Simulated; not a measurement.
**AgBr (Fm-3m): from strained cells to moduli**

```
Ag Br
1.0
     0.00000    2.89255    2.89255
     2.89255    0.00000    2.89255
     2.89255    2.89255    0.00000
Ag Br
1 1
Direct
  0.00000 0.00000 0.00000
  0.50000 0.50000 0.50000
```

Unless marked otherwise, the numbers come from r²SCAN, all-electron LAPW, scalar-relativistic. k mesh 6×6×6, strains of ±0.003, fixed occupations, basis error target 1 meV/atom. The cell was relaxed by PAW under this functional.

The cell is cubic and carries a residual pressure of 0.01 GPa at this level. Each strain component that symmetry leaves independent is applied at ±0.003 and ±0.006, the ions relax wherever a strain frees them, and the stress (tension positive, GPa) is read. Shears are engineering strains, γ = 2ε.

```tsv
strain	size	σxx	σyy	σzz	σyz	σxz	σxy
xx	-0.006	-0.4258	-0.2248	-0.2248	0.0000	0.0000	0.0000
xx	-0.003	-0.2140	-0.1167	-0.1167	0.0000	0.0000	0.0000
xx	+0.003	0.1841	0.0930	0.0930	0.0000	0.0000	0.0000
xx	+0.006	0.3709	0.1947	0.1947	0.0000	0.0000	0.0000
yz	-0.006	-0.0103	-0.0109	-0.0109	-0.0454	0.0000	0.0000
yz	-0.003	-0.0106	-0.0108	-0.0108	-0.0227	0.0000	0.0000
yz	+0.003	-0.0106	-0.0108	-0.0108	0.0227	0.0000	0.0000
yz	+0.006	-0.0103	-0.0109	-0.0109	0.0454	0.0000	0.0000
```

The slope is [8(σ(+δ) − σ(−δ)) − (σ(+2δ) − σ(−2δ))]/(12δ), and the program imposes the crystal's symmetry on the matrix.

Q: What are the independent elastic constants?

A: C11 = 66.3, C12 = 35.0, C44 = 7.6 GPa.

Q: Do they meet the Born conditions?

A: C11 − C12 = 31.4, C11 + 2C12 = 136.2 and C44 = 7.6 GPa must all be positive, so the crystal is elastically stable; that says nothing yet of its phonons.

Q: What moduli does a random aggregate of grains have?

A: B = (C11 + 2C12)/3 = 45.4 GPa. G_V = (C11 − C12 + 3C44)/5 = 10.8 and G_R = 5(C11 − C12)C44/(4C44 + 3(C11 − C12)) = 9.5, so G_H = 10.2 GPa. Then E = 9BG/(3B + G) = 28.4 GPa, ν = (3B − 2G)/(6B + 2G) = 0.396 and B/G = 4.46, on the ductile side of Pugh's 1.75 (a rule of thumb, made for metals; it doesn't predict ductility here).

Q: With the density of 6.442 g/cm³, how fast does sound travel, and what Debye temperature follows?

A: 

| direction | slow (m/s) | middle (m/s) | fast (m/s) |
| --- | --- | --- | --- |
| [100] | 1084 | 1084 | 3209 |
| [110] | 1084 | 1561 | 3006 |
| [111] | 1420 | 1420 | 2935 |

The mean of v⁻³ over directions and branches gives v_m = 1409 m/s and θ_D = (ħ/k_B) v_m (6π²n)^(1/3) = 145 K, n being atoms per volume. Young's modulus spans 22 to 42 GPa over directions, and the universal anisotropy index is 0.67.

Q: How far do the constants move if PAW replaces LAPW in the same cell?

A: 

```
constant  LAPW (GPa)  PAW (GPa)  difference
     C11        66.3       66.2        -0.1
     C12        35.0       35.0         0.0
     C44         7.6        7.5        -0.1
```

Q: How far do the constants move if all-electron PAW (datasets made for the crystal) replaces LAPW in the same cell?

A: 

```tsv
constant	LAPW (GPa)	all-electron PAW (datasets made for the crystal) (GPa)	difference
C11	66.3	66.3	0.0
C12	35.0	35.0	0.0
C44	7.6	7.5	-0.1
```

Q: How do the constants change if the ions are clamped to the homogeneous strain?

A: None moves by more than 0.3 GPa: by symmetry a homogeneous strain puts no force on these sites.

Known limits: the frozen-core PAW files of the compared runs were fitted under PBE, their cores solved anew for this functional.

Run times: 4 timed runs behind this (r2SCAN elastic-constant; inputs of 2 atoms) took 27 to 77 s of wall time each, on one thread of Intel Xeon 6975P-C (Granite Rapids). Launch command: `dft run input.yaml --threads 1 --pin off --max-ram 2560MiB --backend cpu --events-out ev --progress --plain --runs-dir out`. The hosts were shared, and the program was a development build.
